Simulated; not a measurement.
The system is YTe.

```
Te Y
1.0
     0.00000    3.04000    3.04000
     3.04000    0.00000    3.04000
     3.04000    3.04000    0.00000
Te Y
1 1
Cartesian
  0.0000 0.0000 0.0000
  3.0400 3.0400 3.0400
```

- Program: an electronic-structure code
- Task: relaxation of cell and atoms
- Functional: r2SCAN
- Dispersion: D4
- Potentials or basis: built-in PAW
- Cutoff: 500 eV (not typed: the program's choice for these potentials)
- k mesh: 8 × 8 × 8
- Occupations: fermi-dirac, width 0.05 eV
- Spin: no spin polarisation

At the start: volume 28.09 Å³/atom.

Q: Where does the relaxation end?

A: It ends after 5 steps and the volume is 29.02 Å³/atom (+3.3 %); space group Fm-3m (No. 225, to 0.05 Å).

The path:
```
step  energy change (eV)  largest force (eV/Å)  volume (Å³)
   1              0.0000                0.0000        56.19
   2              0.0003                0.0000        59.98
   3             -0.0128                0.0000        58.14
   4             -0.0128                0.0000        58.04
   5             -0.0132                0.0000        58.04
```

Final structure:
```cif
data_structure
_symmetry_space_group_name_H-M 'P 1'
_symmetry_Int_Tables_number 1
_cell_length_a 4.3458
_cell_length_b 4.3458
_cell_length_c 4.3458
_cell_angle_alpha 60.000
_cell_angle_beta 60.000
_cell_angle_gamma 60.000
_cell_volume 58.04
loop_
_atom_site_label
_atom_site_type_symbol
_atom_site_fract_x
_atom_site_fract_y
_atom_site_fract_z
_atom_site_occupancy
Te1 Te 0.00000 0.00000 0.00000 1
Y1 Y 0.50000 0.50000 0.50000 1
```

Caveat: the plane-wave basis is chosen anew once the cell has moved, so the energies of steps on either side of that aren't comparable; pairwise dispersion overbinds metals, which lowers pressure and volume; the PAW data sets come from PBE, with cores solved anew for the run's functional, which leaves a small shift of forces and pressure.

Run time: the r2SCAN+D4 cell relaxation behind this (2 atoms in its input) took 19 s on 2 threads of Arm Neoverse V1, with a peak memory of 0.5 GiB. The command was `dft run input.yaml --threads 2 --pin off --max-ram 5632MiB --backend cpu --events-out ev --progress --plain --runs-dir out`. The host was shared with other jobs. The program was a development build.
